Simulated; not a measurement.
**Energy landscape near a Li3Au structure**

All numbers below come from DFT PBEsol, scalar-relativistic, plane waves, PAW.

Cutoff 420 eV; k points 10×10×10 on the computed 4-atom cell (Γ-centred); Gaussian smearing, width 0.10 eV; no spin polarisation.

Reference cell:

```xyz
4
Lattice="0.0000 3.1510 3.1510 3.1510 0.0000 3.1510 3.1510 3.1510 0.0000" Properties=species:S:1:pos:R:3 pbc="T T T"
Li    1.5755    1.5755    1.5755
Li    4.7265    4.7265    4.7265
Li    3.1510    3.1510    3.1510
Au    0.0000    0.0000    0.0000
```

Each variant moves atoms of this cell by the vectors given, if any (Å), and then applies a symmetric strain (tensor components, Cartesian axes). The reference cell isn't relaxed at this level. Energies are per atom at zero smearing, counted from the lowest variant. Pressure is positive in compression.

1. no strain; moves: Li2 (0.000, 0.000, 0.225)
2. strain (xx yy zz yz xz xy, %) 3.10 -5.90 -5.90 0.00 0.00 0.00
3. strain (xx yy zz yz xz xy, %) 1.10 2.08 0.18 1.00 0.16 -0.35; moves: Li1 (-0.013, -0.014, 0.006); Li2 (0.024, 0.024, -0.001); Li3 (0.023, 0.007, -0.001); Au4 (-0.034, -0.017, -0.004)
4. strain (xx yy zz yz xz xy, %) -1.11 -1.26 -1.11 -0.26 -1.00 -0.26; moves: Li1 (-0.032, -0.039, -0.032); Li2 (-0.006, -0.135, -0.006); Li3 (0.018, 0.115, 0.018); Au4 (0.020, 0.059, 0.020)

```csv
result,ΔE (meV/atom),P (GPa),largest force (eV/Å)
A,15.9,0.15,0.55
B,14.2,-1.04,0.60
C,5.2,-2.30,0.12
D,0.0,2.06,0.00
```

Problem. Which variant gave which result?

Solution. A is 4, B is 1, C is 3, D is 2. The pressure falls as the cell grows: from the smallest volume to the largest the variants are 2, 4, 1, 3.

Spin–orbit coupling is left out, which can shift energies with elements as heavy as these.

Cost: 4 timed runs behind this (PBEsol single point; inputs of 4 atoms) took 8.6 to 95 s of wall time each, on one thread (processor not recorded). Launch command: `dft run input.yaml --threads 1 --pin off --max-ram 1331MiB --backend cpu --events-out ev --progress --plain --runs-dir out`. The program was a development build.
